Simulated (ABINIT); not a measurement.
# SiTe2 (P-3m1) in ABINIT: notebook

Aim: see how the results for SiTe2 move with the level of theory and the settings. Levels: LDA, PBEsol. Tasks: single point.

All numbers are computed with ABINIT 10.8.3 (patched build); they aren't measurements. Logs are shortened: lines on timing, memory, paths and dates and some standing lists are left out, and cuts for length are marked. The log counts tension as positive stress, the text compression.

### 1 The structure

Symmetry: P-3m1, No. 164, trigonal system. The conventional cell has a = 3.800 Å, b = 3.800 Å, c = 7.079 Å, α = 90.00°, β = 90.00°, γ = 120.00°. Around Te (site symmetry 3m) lie 3 Si at 2.72 Å. Around Si (site symmetry -3m) lie 6 Te at 2.72 Å.

The cell comes from a database or a generator and needn't be the stable form of this composition.

### 2 Single point, LDA

run.abi reads:

```
# Pseudopotentials
pp_dirpath "./"
pseudos "Te.hgh, Si.hgh"

# Structure
acell 7.1818481484 7.1818481483 13.3775345086
rprim
     1.0000000000     0.0000000000     0.0000000000
    -0.5000000000     0.8660254038     0.0000000000
     0.0000000000     0.0000000000     1.0000000000
ntypat 2
znucl 52 14
natom 3
typat 1 1 2
xred
     0.6666666667     0.3333333333     0.2265916000
     0.3333333333     0.6666666667     0.7734084000
     0.0000000000     0.0000000000     0.0000000000

# Plane-wave basis
ecut 14.0

# k points
kptopt 1
ngkpt 6 6 3
nshiftk 1
shiftk 0.0 0.0 0.0

# Exchange and correlation
ixc 7

# Bands and occupations
nband 12
occopt 3
tsmear 0.05 eV

# SCF cycle
nstep 100
tolvrs 1.0e-10

# Output
iomode 3
prtwf 0
prteig 0
prtebands 0
prtvol 2
prtden 1
prtvha 1
prtvclmb 1
prtpot 1
prtelf 1
```

Potentials or basis: HGH LDA.

Command:

```console
abinit run.abi > log 2>&1
```

run.abo:

```text
.Version 10.8.3 of ABINIT
 Symmetries : space group P-3 m 1 (#164); Bravais hP (primitive hexag.)
================================================================================
 Values of the parameters that define the memory need of the present run
     intxc =       0    ionmov =       0      iscf =       7    lmnmax =       6
     lnmax =       6     mgfft =      48  mpssoang =       3    mqgrid =    3001
     natom =       3  nloc_mem =       1    nspden =       1   nspinor =       1
    nsppol =       1      nsym =      12    n1xccc =       0    ntypat =       2
    occopt =       3   xclevel =       1
       mpw =        1521          nfft =       34992          nkpt =          17
================================================================================
================================================================================

--------------------------------------------------------------------------------
------------- Echo of variables that govern the present computation ------------
--------------------------------------------------------------------------------
 -outvars: echo values of preprocessed input variables --------
            acell      7.1818481484E+00  7.1818481483E+00  1.3377534509E+01 Bohr
              amu      1.27600000E+02  2.80855000E+01
             ecut      1.40000000E+01 Hartree
              ixc           7
         kptrlatt        6    0    0      0    6    0      0    0    3
          kptrlen      4.01326035E+01
            natom           3
            nband          12
            ngfft          27      27      48
             nkpt          17
            nstep         100
             nsym          12
           ntypat           2
           occopt           3
        prtebands           0
           prteig           0
           prtelf           1
           prtpot           1
         prtvclmb           1
           prtvha           1
           prtvol           2
            prtwf           0
            rprim      1.0000000000E+00  0.0000000000E+00  0.0000000000E+00
                      -5.0000000000E-01  8.6602540380E-01  0.0000000000E+00
                       0.0000000000E+00  0.0000000000E+00  1.0000000000E+00
          spgroup         164
           tolvrs      1.00000000E-10
           tsmear      1.83746611E-03 Hartree
            typat      1  1  2
           xangst      1.9002351849E+00  1.0971012955E+00  1.6040615128E+00
                       1.7639280089E-11  2.1942025910E+00  5.4750248824E+00
                       0.0000000000E+00  0.0000000000E+00  0.0000000000E+00
            xcart      3.5909240742E+00  2.0732209809E+00  3.0312369484E+00
                       3.3333408427E-11  4.1464419618E+00  1.0346297560E+01
                       0.0000000000E+00  0.0000000000E+00  0.0000000000E+00
             xred      6.6666666667E-01  3.3333333333E-01  2.2659160000E-01
                       3.3333333333E-01  6.6666666667E-01  7.7340840000E-01
                       0.0000000000E+00  0.0000000000E+00  0.0000000000E+00
            znucl       52.00000   14.00000

================================================================================

 chkinp: Checking input parameters for consistency.

================================================================================
== DATASET  1 ==================================================================

--- !DatasetInfo
iteration_state: {dtset: 1, }
dimensions: {natom: 3, nkpt: 17, mband: 12, nsppol: 1, nspinor: 1, nspden: 1, mpw: 1521, }
cutoff_energies: {ecut:  14.0, pawecutdg:  -1.0, }
electrons: {nelect:   1.60000000E+01, charge:   0.00000000E+00, occopt:   3.00000000E+00, tsmear:   1.83746611E-03, }
meta: {optdriver: 0, ionmov: 0, optcell: 0, iscf: 7, paral_kgb: 0, }
...

 Exchange-correlation functional for the present dataset will be:
  LDA: Perdew-Wang 92 LSD fit to Ceperley-Alder data - ixc=7
  J.P.Perdew and Y.Wang, PRB 45, 13244 (1992)

 Real(R)+Recip(G) space primitive vectors, cartesian coordinates (Bohr,Bohr^-1):
 R(1)=  7.1818481  0.0000000  0.0000000  G(1)=  0.1392399  0.0803902  0.0000000
 R(2)= -3.5909241  6.2196629  0.0000000  G(2)=  0.0000000  0.1607804  0.0000000
 R(3)=  0.0000000  0.0000000 13.3775345  G(3)=  0.0000000  0.0000000  0.0747522
 Unit cell volume ucvol=  5.9755674E+02 bohr^3
 Angles (23,13,12)=  9.00000000E+01  9.00000000E+01  1.20000000E+02 degrees

 getcut: wavevector=  0.0000  0.0000  0.0000  ngfft=  27  27  48
         ecut(hartree)=     14.000   => boxcut(ratio)=   2.13028

[... 142 lines left out ...]
   0.1667  0.1667  0.3333    1  4.99088E-05 kpt; spin; max resid(k); each band:
  2.59E-15 1.24E-15 1.29E-15 2.28E-15 1.70E-15 1.30E-15 8.38E-16 7.20E-16
  9.87E-16 1.66E-13 2.19E-09 4.99E-05
   0.3333  0.1667  0.3333    1  1.63512E-06 kpt; spin; max resid(k); each band:
  2.65E-15 1.41E-15 1.11E-15 1.86E-15 4.28E-15 1.35E-15 9.02E-16 7.86E-16
  7.12E-16 4.34E-13 8.07E-10 1.64E-06
   0.5000  0.1667  0.3333    1  6.91501E-09 kpt; spin; max resid(k); each band:
  2.52E-15 1.43E-15 9.74E-16 2.19E-15 2.21E-15 2.09E-15 8.67E-16 8.46E-16
  5.52E-16 5.91E-14 1.50E-13 6.92E-09
   0.3333  0.3333  0.3333    1  7.71193E-15 kpt; spin; max resid(k); each band:
  2.03E-15 2.03E-15 7.81E-17 4.03E-15 4.03E-15 2.72E-16 1.23E-15 1.23E-15
  2.37E-16 7.70E-15 7.71E-15 3.62E-15
 reduced coordinates (array xred) for    3 atoms
       0.666666666667      0.333333333333      0.226591600000
       0.333333333333      0.666666666667      0.773408400000
       0.000000000000      0.000000000000      0.000000000000
 rms dE/dt=  2.6828E-03; max dE/dt=  5.6911E-03; dE/dt below (all hartree)
    1       0.000000000000     -0.000000000000      0.005691082896
    2       0.000000000000      0.000000000000     -0.005691082896
    3       0.000000000000      0.000000000000      0.000000000000

 cartesian coordinates (angstrom) at end:
    1      1.90023518486927     1.09710129550722     1.60406151283046
    2      0.00000000001764     2.19420259101444     5.47502488238658
    3      0.00000000000000     0.00000000000000     0.00000000000000

 cartesian forces (hartree/bohr) at end:
    1     -0.00000000000000     0.00000000000000    -0.00042542090939
    2     -0.00000000000000    -0.00000000000000     0.00042542090939
    3     -0.00000000000000    -0.00000000000000    -0.00000000000000
 frms,max,avg= 2.0054534E-04 4.2542091E-04   0.000E+00  0.000E+00  0.000E+00 h/b

 cartesian forces (eV/Angstrom) at end:
    1     -0.00000000000000     0.00000000000000    -0.02187602272355
    2     -0.00000000000000    -0.00000000000000     0.02187602272355
    3     -0.00000000000000    -0.00000000000000    -0.00000000000000
 frms,max,avg= 1.0312456E-02 2.1876023E-02   0.000E+00  0.000E+00  0.000E+00 e/A
 length scales=  7.181848148400  7.181848148300 13.377534508600 bohr
              =  3.800470369721  3.800470369668  7.079086395217 angstroms
 Fermi (or HOMO) energy (hartree) =   0.07298   Average Vxc (hartree)=  -0.31738
 Eigenvalues (hartree) for nkpt=  17  k points:
 kpt#   1, nband= 12, wtk=  0.00926, kpt=  0.0000  0.0000  0.0000 (reduced coord)
  -0.42264   -0.35172   -0.16328    0.03652    0.04826    0.04826    0.06782    0.06782
   0.10201    0.18428    0.19341    0.19341
      occupation numbers for kpt#   1
   2.00000    2.00000    2.00000    2.00000    2.00000    2.00000    1.88624    1.88624
   0.00000    0.00000    0.00000    0.00000
 kpt#   2, nband= 12, wtk=  0.05556, kpt=  0.1667  0.0000  0.0000 (reduced coord)
  -0.41051   -0.34313   -0.15928   -0.03979    0.00992    0.01288    0.04257    0.07726
   0.13272    0.17909    0.20752    0.23226
      occupation numbers for kpt#   2
   2.00000    2.00000    2.00000    2.00000    2.00000    2.00000    2.00000    0.17725
   0.00000    0.00000    0.00000    0.00000
 kpt#   3, nband= 12, wtk=  0.05556, kpt=  0.3333  0.0000  0.0000 (reduced coord)
  -0.37643   -0.32497   -0.18158   -0.09953   -0.05143   -0.02037    0.03628    0.06270
   0.07814    0.18978    0.22148    0.22605
      occupation numbers for kpt#   3
   2.00000    2.00000    2.00000    2.00000    2.00000    2.00000    2.00000    1.99259
[... 70 lines left out ...]
      occupation numbers for kpt#  15
   2.00000    2.00000    2.00000    2.00000    2.00000    2.00000    2.00000    2.00000
   0.00000    0.00000    0.00000    0.00000
 kpt#  16, nband= 12, wtk=  0.11111, kpt=  0.5000  0.1667  0.3333 (reduced coord)
  -0.34624   -0.32002   -0.20823   -0.11523   -0.06762   -0.04576    0.01361    0.03786
   0.10273    0.18623    0.20710    0.24257
      occupation numbers for kpt#  16
   2.00000    2.00000    2.00000    2.00000    2.00000    2.00000    2.00000    2.00000
   0.00000    0.00000    0.00000    0.00000
 kpt#  17, nband= 12, wtk=  0.03704, kpt=  0.3333  0.3333  0.3333 (reduced coord)
  -0.32057   -0.32057   -0.22758   -0.09554   -0.09554   -0.08713    0.02640    0.02640
   0.10088    0.20929    0.20929    0.22972
      occupation numbers for kpt#  17
   2.00000    2.00000    2.00000    2.00000    2.00000    2.00000    2.00000    2.00000
   0.00000    0.00000    0.00000    0.00000
 Total charge density [el/Bohr^3]
)     Maximum=    8.5586E-02  at reduced coord.    0.5556    0.7778    0.8333
)Next maximum=    8.5586E-02  at reduced coord.    0.2222    0.7778    0.8333
)     Minimum=    8.1271E-06  at reduced coord.    0.6667    0.3333    0.2083
)Next minimum=    8.1271E-06  at reduced coord.    0.3333    0.6667    0.7917
   Integrated=    1.6000E+01

--- !EnergyTerms
iteration_state     : {dtset: 1, }
comment             : Components of total free energy in Hartree
kinetic             :  6.54924618579096E+00
hartree             :  2.81491010049574E+00
xc                  : -4.79576495888187E+00
Ewald energy        : -1.91765584368907E+01
psp_core            :  2.03936223221703E+00
local_psp           : -8.86607084727476E+00
non_local_psp       :  9.91447911595858E-01
internal            : -2.04434278129478E+01
'-kT*entropy'       : -5.08960604950032E-04
total_energy        : -2.04439367735527E+01
total_energy_eV     : -5.56307859933558E+02
band_energy         : -1.95168522708278E+00
...

 Cartesian components of stress tensor (hartree/bohr^3)
  sigma(1 1)=  1.17982590E-04  sigma(3 2)=  0.00000000E+00
  sigma(2 2)=  1.17982590E-04  sigma(3 1)=  0.00000000E+00
  sigma(3 3)=  7.00503567E-05  sigma(2 1)= -2.83833419E-14

-Cartesian components of stress tensor (GPa)         [Pressure= -3.0011E+00 GPa]
- sigma(1 1)=  3.47116765E+00  sigma(3 2)=  0.00000000E+00
- sigma(2 2)=  3.47116765E+00  sigma(3 1)=  0.00000000E+00
- sigma(3 3)=  2.06095265E+00  sigma(2 1)= -8.35066749E-10

== END DATASET(S) ==============================================================
================================================================================

 -outvars: echo values of variables after computation  --------
            acell      7.1818481484E+00  7.1818481483E+00  1.3377534509E+01 Bohr
           etotal     -2.0443936774E+01
            fcart     -0.0000000000E+00  5.7723282820E-29 -4.2542090939E-04
                      -0.0000000000E+00 -2.8861641410E-29  4.2542090939E-04
                      -0.0000000000E+00 -2.8861641410E-29 -0.0000000000E+00
            rprim      1.0000000000E+00  0.0000000000E+00  0.0000000000E+00
                      -5.0000000000E-01  8.6602540380E-01  0.0000000000E+00
                       0.0000000000E+00  0.0000000000E+00  1.0000000000E+00
           strten      1.1798259037E-04  1.1798259034E-04  7.0050356750E-05
                       0.0000000000E+00  0.0000000000E+00 -2.8383341881E-14
           xangst      1.9002351849E+00  1.0971012955E+00  1.6040615128E+00
                       1.7639280089E-11  2.1942025910E+00  5.4750248824E+00
                       0.0000000000E+00  0.0000000000E+00  0.0000000000E+00
             xred      6.6666666667E-01  3.3333333333E-01  2.2659160000E-01
                       3.3333333333E-01  6.6666666667E-01  7.7340840000E-01
                       0.0000000000E+00  0.0000000000E+00  0.0000000000E+00
 Calculation completed.
```

It took 11 s on 1 thread of Intel Xeon Platinum 8259CL at 2.50GHz (Skylake/Cascade Lake), shared host; peak memory 0.06 GiB.

Results:

```yaml
Free_energy: -556.3079 eV
Largest_force: 0.022 eV/Å
Band_gap_on_the_k_mesh: none (metal or under the smearing width)
Valence_electrons_inside_the_program's_atomic_spheres: Te 2.13; Si 1.61
```

Forces in eV/Å, atoms in the order of the input:
```
Te   0.000  0.000 -0.022
Te   0.000  0.000  0.022
Si   0.000  0.000  0.000
```

Caveat: the cutoff is too short for stress, so the log's stress isn't used; HGH potentials are hard and often keep d shells in the core, so these values are rough. The run has no spin-orbit coupling, so splittings on Te are missing.

### 3 Single point, PBEsol

run.abi reads:

```
# Pseudopotentials
pp_dirpath "./"
pseudos "Te.upf, Si.upf"

# Structure
acell 3*1.0
rprim
     7.1818481484     0.0000000000     0.0000000000
    -3.5909240741     6.2196629426     0.0000000000
     0.0000000000     0.0000000000    13.3775345086
ntypat 2
znucl 52 14
natom 3
typat 1 1 2
xred
     0.6666666667     0.3333333333     0.2265916000
     0.3333333333     0.6666666667     0.7734084000
     0.0000000000     0.0000000000     0.0000000000

# Plane-wave basis
ecut 34.0

# k points
kptopt 1
ngkpt 6 6 3
nshiftk 1
shiftk 0.0 0.0 0.0

# Exchange and correlation
ixc -116133

# Bands and occupations
nband 22
occopt 3
tsmear 0.05 eV

# SCF cycle
nstep 100
tolvrs 1.0e-10

# Output
iomode 3
prtwf 0
prtden 0
prteig 0
prtebands 0
```

Potentials or basis: PseudoDojo NC SR PBEsol v0.4.1 standard.

Command:

```console
mpirun --bind-to none -np 4 abinit run.abi > log 2>&1
```

run.abo:

```text
.Version 10.8.3 of ABINIT
 Symmetries : space group P-3 m 1 (#164); Bravais hP (primitive hexag.)
================================================================================
 Values of the parameters that define the memory need of the present run
     intxc =       0    ionmov =       0      iscf =       7    lmnmax =       6
     lnmax =       6     mgfft =      72  mpssoang =       3    mqgrid =    3512
     natom =       3  nloc_mem =       1    nspden =       1   nspinor =       1
    nsppol =       1      nsym =      12    n1xccc =    2501    ntypat =       2
    occopt =       3   xclevel =       2
       mpw =        5688          nfft =      115200          nkpt =          17
================================================================================
================================================================================

--------------------------------------------------------------------------------
------------- Echo of variables that govern the present computation ------------
[... 210 lines left out ...]

== END DATASET(S) ==============================================================
================================================================================

 -outvars: echo values of variables after computation  --------
            acell      1.0000000000E+00  1.0000000000E+00  1.0000000000E+00 Bohr
           etotal     -2.1358662662E+02
            fcart     -0.0000000000E+00  1.1544656564E-28  1.5313847203E-03
                      -0.0000000000E+00 -5.7723282821E-29 -1.5313847203E-03
                      -0.0000000000E+00 -5.7723282821E-29 -0.0000000000E+00
            rprim      7.1818481484E+00  0.0000000000E+00  0.0000000000E+00
                      -3.5909240741E+00  6.2196629426E+00  0.0000000000E+00
                       0.0000000000E+00  0.0000000000E+00  1.3377534509E+01
           strten      7.9790965590E-05  7.9790965687E-05  2.7886662875E-05
                       0.0000000000E+00  0.0000000000E+00 -1.3342335815E-13
           xangst      1.9002351849E+00  1.0971012955E+00  1.6040615128E+00
                       3.5278521900E-11  2.1942025910E+00  5.4750248824E+00
                       0.0000000000E+00  0.0000000000E+00  0.0000000000E+00
             xred      6.6666666667E-01  3.3333333333E-01  2.2659160000E-01
                       3.3333333333E-01  6.6666666667E-01  7.7340840000E-01
                       0.0000000000E+00  0.0000000000E+00  0.0000000000E+00
 Calculation completed.
```

Wall time 42 s (4 MPI ranks of Intel Xeon Platinum 8259CL at 2.50GHz (Skylake/Cascade Lake), shared host); peak memory 0.36 GiB.

What came out:

```
Free energy                                           : -5811.9882 eV
Pressure                                              : -1.8 GPa
Largest force                                         : 0.079 eV/Å
Band gap on the k mesh                                : none (metal or under the smearing width)
Valence electrons inside the program's atomic spheres : Te 11.94; Si 1.61
```

Forces on the atoms (eV/Å):
```
Te   0.000  0.000  0.079
Te   0.000  0.000 -0.079
Si   0.000  0.000  0.000
```

Stress tensor (GPa, compression positive):
```
-2.35  0.00  0.00
 0.00 -2.35  0.00
 0.00  0.00 -0.82
```

Levels at points of the mesh, in eV from the Fermi level:
```
           k point  band 14  band 15  band 16  band 17  band 18  band 19  band 20  band 21  band 22
(0.00, 0.00, 0.00)    -1.00    -0.68    -0.68    -0.15    -0.15     0.84     3.00     3.26     3.26
(0.50, 0.00, 0.00)    -5.34    -3.26    -2.89    -1.79    -0.52    -0.24     2.78     3.87     4.20
```

Caveat: the cutoff is short for stress, so the pressure is rough; this functional lacks dispersion, which binds the layers, so the pressure and a relaxed spacing across them are unreliable. The run has no spin-orbit coupling, so splittings on Te are missing.
